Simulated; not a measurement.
Runs of the program on NiPt. The structure is tetragonal, space group P4/mmm (No. 123). The conventional cell has a = 2.710 Å, b = 2.710 Å, c = 3.578 Å, α = 90.00°, β = 90.00°, γ = 90.00°. Around Pt (site symmetry 4/mmm) lie 8 Ni at 2.62 Å and 4 Pt at 2.71 Å. Ni (site symmetry 4/mmm) is surrounded by 8 Pt at 2.62 Å and 4 Ni at 2.71 Å. The cell comes from a database or a generator and needn't be the stable form of this composition.

| task | level | k mesh | points for each segment of the path | mesh quality | gap on the mesh (eV) | moment (μB) | V0 of scaled cells (Å³/atom) | B0 (GPa) |
| --- | --- | --- | --- | --- | --- | --- | --- | --- |
| equation of state | HSE06 | 6 × 6 × 4 | - | coarse | - | - | 13.59 | (b) |
| equation of state | PBEsol | 10 × 10 × 8 | - | not flagged | - | - | 12.85 | 252 |
| band structure | PBEsol | 10 × 10 × 8 | 14 | not flagged | none | 1.10 | - | - |
| band structure | HSEsol | 5 × 5 × 4 | 4 | coarse | none | (a) | - | - |
| equation of state | LDA | 10 × 10 × 8 | - | not flagged | - | - | 12.49 | (c) |

Alike in all rows: potentials or basis built-in PAW; spin collinear, ferromagnetic start; cell as given; cutoff (eV) 420; smearing fermi-dirac 0.05 eV.

Question: Fill in the values left out.

Answer: (a) 1.57; (b) 218; (c) 260.

Caveats: some runs use coarse meshes; the PAW data sets come from PBE, with cores solved anew for the run's functional, which leaves a small shift of forces and pressure; the cell was scaled at fixed shape and fractional positions, which overstates the stiffness of a crystal with free parameters, most of all of layers and chains (some runs); the magnetic or orbital state may not be the lowest (some runs).

A k mesh can miss the band edges, and the runs leave out spin-orbit coupling on Pt.

A gap of «none» marks a metal or a gap under the smearing width.

Not every run made on this cell is shown here.

Wall time of the runs with 2 atoms in the input: PBEsol band structure, 10 s on 2 threads; PBEsol equation of state, 92 s on one thread; LDA equation of state, 98 s on one thread; HSE06 equation of state, 4.1 min on 2 threads; HSEsol band structure, 6.4 min on 2 threads. They ran on various AMD EPYC, Arm Neoverse and Intel Xeon processors. The times give a sense of scale, and aren't a controlled comparison. The hosts were shared, so the times are rough. The program was a development build.
